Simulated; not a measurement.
Response of ZnAg to small distortions

```
Zn Ag
1.0
     3.15600    0.00000    0.00000
     0.00000    3.15600    0.00000
     0.00000    0.00000    3.15600
Zn Ag
1 1
Direct
  0.50000 0.50000 0.50000
  0.00000 0.00000 0.00000
```

Atom numbers follow the list: Zn1, Ag2.

The conventional cell has a = 3.156 Å, b = 3.156 Å, c = 3.156 Å, α = 90.00°, β = 90.00°, γ = 90.00°. Zn (atom 1) has 8 Ag at 2.73 Å as nearest neighbours. Ag (atom 2) has 8 Zn at 2.73 Å as nearest neighbours.

The cell is COD entry 9008800, as deposited and not checked against the literature; nothing was relaxed.

The calculation used an electronic-structure code, DFT, PBE, all-electron LAPW, scalar-relativistic.

Sampling and basis: a Γ-centred 12×12×12 k mesh, Fermi–Dirac smearing of 0.03 eV, basis error target 0.25 meV/atom, no spin polarisation.

The unchanged cell is at 2.69 GPa.

In a metal, stresses and small energies carry noise from the k mesh.

x, y and z are the Cartesian axes of the cell as listed; fractional coordinates follow a strain, and an engineering shear is twice the off-diagonal strain component.

One change gave: energy change +1 meV/atom; stress change (xx, yy, zz, yz, xz, xy) 0.29, 0.29, -0.46, 0.00, 0.00, 0.00 GPa, compression positive. Which change was it?
A. z strained by +2 % at fixed volume
B. z strained by -4 % at fixed volume
C. atom 2 (Ag) moved by (0.0800, 0.0000, 0.0000) Å

A. For z strained by -4 % at fixed volume: energy change +2 meV/atom; stress change (xx, yy, zz, yz, xz, xy) -0.02, -0.02, 0.06, 0.00, 0.00, 0.00 GPa, compression positive. For atom 2 (Ag) moved by (0.0800, 0.0000, 0.0000) Å: energy change +6 meV/atom; stress change (xx, yy, zz, yz, xz, xy) 0.06, 0.35, 0.35, 0.00, 0.00, 0.00 GPa, compression positive; change of the force on Ag2 (-0.283, 0.000, 0.000) eV/Å.

What force constant does this one finite step give for Ag2 along its displacement (all its periodic images move with it)?

k = −ΔF·u/|u|² = 3.54 eV/Å², so the force pulls the atom back.

Run times: 4 timed runs behind this (inputs of 2 atoms) took 16 s to 2.2 min of wall time each, on one thread of Arm Neoverse V1 (where recorded). Launch command of the longest: `dft run input.yaml --threads 1 --pin off --max-ram 2048MiB --backend cpu --events-out ev --progress --plain --runs-dir out`. Some hosts were shared, so the times are rough. The program was a development build.
